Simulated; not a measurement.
## ScAl under pressure: fit and missing row

ScAl, Pm-3m, a = 3.379 Å. The structure is a Materials Project entry; whether it is the stable form wasn't checked. The program: PBE, PAW, 420 eV, Γ-centred 12×12×12 mesh on 2 atoms, Gaussian smearing 0.10 eV; no spin polarisation. Cell and atoms are relaxed at each pressure, and no other structure is tried, so the rows at high pressure may lie past a change of phase.

| V (Å³/atom) | P (GPa) |
| --- | --- |
| 13.208 | 59.98 |
| 15.125 | 29.95 |
| 16.656 | 15.00 |
| ? | 8.00 |
| 18.595 | 2.99 |
| 19.292 | 0.00 |
| 20.135 | -3.01 |

Take V0 = 19.292 Å³/atom, fit the third-order Birch–Murnaghan form to the other rows, and predict the missing volume.

With the Eulerian strain f = ½[(V0/V)^(2/3) − 1] and y = P/[3f(1 + 2f)^(5/2)], the form is the line y = B0 + 1.5 B0 (B0′ − 4) f. Rows (f, y): 0.14367, 74.0; 0.08806, 75.6; 0.05145, 76.1; 0.01242, 75.5; -0.01406, 76.6. Means f = 0.05631, y = 75.560; Σ(Δf)² = 0.01554, ΣΔfΔy = -0.2082; the slope is their ratio. y = 76.31 − 13.40 f GPa, so B0 = 76.3 GPa and B0′ = 4 + 2 × (-13.40)/(3 × 76.31) = 3.88. P = 8.00 GPa is met at f = 0.03032 (y = 75.90), so V = V0 (1 + 2f)^(−3/2) = 17.661 Å³/atom. The run gave 17.668 Å³/atom, so the fit is 0.007 Å³/atom too low, within the rms miss on the fitted rows (0.011 Å³/atom).

The mesh isn't the same in all rows (12×12×12, 14×14×14).

Cost: 7 of the runs behind this (inputs of 2 atoms) needed 4.8 to 16 s of wall time each (median 10 s), on 1 to 2 threads of AMD EPYC 7R43 (Zen 3), where recorded. Among them: PBE cell relaxation, 4.8 s on 2 threads. Launch command of the longest: `dft run input.yaml --threads 1 --pin off --max-ram 1331MiB --backend cpu --events-out ev --progress --plain --runs-dir out`. Some hosts were shared, and the program was a development build.
